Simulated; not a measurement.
LiF (Griceite):

```xyz
2
Lattice="0.0000 2.0140 2.0140 2.0140 0.0000 2.0140 2.0140 2.0140 0.0000" Properties=species:S:1:pos:R:3 pbc="T T T"
F     2.0140    2.0140    2.0140
Li    0.0000    0.0000    0.0000
```

Base run:

| Property | Result |
| --- | --- |
| Program | unnamed code |
| Functional | LDA |
| Potentials or basis | all-electron LAPW, scalar-relativistic |
| Cutoff | 286 eV (chosen from the basis error) |
| Basis error allowed | 0.001 eV/atom |
| k mesh | 11 × 11 × 11 |
| Occupations | fermi-dirac, width 0.05 eV |
| Spin | no spin polarisation |

Its results: band gap on the k mesh 8.82 eV, direct; pressure -6.4 GPa.

Question: The run is repeated on the same cell with these changes: functional from LDA to r2SCAN. What comes out?

Answer: Band gap on the k mesh 10.06 eV, direct; pressure -2.1 GPa.

r2SCAN gives the wider gap, since meta-GGAs in the generalised Kohn-Sham scheme recover part of the derivative discontinuity.

Wall-clock times with 2 atoms in the input: r2SCAN band structure, 7.9 s; LDA band structure, 10 s. They ran on one thread of AMD EPYC 7R43 (Zen 3). This isn't a like-for-like benchmark. The hosts were shared, so the times are rough. The program was a development build.
